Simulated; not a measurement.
A crystal relaxed with r2SCAN has space group C2/c (No. 15) and a = 8.739 Å, b = 5.705 Å, c = 5.090 Å, β = 114.4°.

```tsv
atom	site	x	y	z
Al	8f	0.1652	0.0909	0.0799
Xx	8f	0.2862	0.1091	0.8498
Xx	4e	0.5000	0.4585	0.7500
```

With r2SCAN the valence top lies at k = (-0.104, -0.104, 0.073) and the conduction bottom at Γ, 5.43 eV higher; the smallest vertical gap, at Γ, is 5.44 eV. Least and direct gap differ so little that the kind isn't settled. The HSE06 gap is indirect, 6.54 eV (k = (-0.104, -0.104, 0.073) to Γ), below the direct gap of 6.55 eV at Γ. Least and direct gap differ so little that the kind isn't settled. PBE0 gives an indirect gap of 7.29 eV, from k = (-0.104, -0.104, 0.073) to Γ; the least direct gap is 7.30 eV at Γ. Least and direct gap differ so little that the kind isn't settled. Meshes: r2SCAN 6×6×6, HSE06 4×4×4, PBE0 4×4×4. r2SCAN's ε∞ is 2.6, 2.5 and 2.6 along x, y and z.

**Question.** Which element is Xx?
A. Te
B. S
C. O
D. Se

**Answer.** C. Xx is O: Al2O3 (C2/c) from a database of computed structures. Around Al lie 5 O at 1.76–1.99 Å; around O lie 3 Al at 1.76–1.88 Å; around O lie 4 Al at 1.86–1.99 Å.

Calculated for a static, non-magnetic cell.

Where an edge lies off the special points, it is a point of the mesh or the k point where a search put PBE's edge or least direct gap, reused for the other functionals, whose own edges may lie a little apart.

Coordinates of k points refer to the reciprocal vectors of the primitive cell of the runs.

The meshes of the hybrids are coarse, so their gaps aren't converged to the digits shown.

Run times: 7 timed runs behind this (inputs of 10 atoms) needed 5.3 to 77 s of wall time each (median 41 s), on 4 threads of Arm Neoverse V2. For example: PBE band structure, 5.3 s; r2SCAN single point, 8.8 s; PBE relaxation, 19 s; r2SCAN relaxation, 41 s; HSE06 single point, 71 s; PBE0 single point, 71 s. This isn't a like-for-like benchmark. The hosts were shared, and the program was a development build.
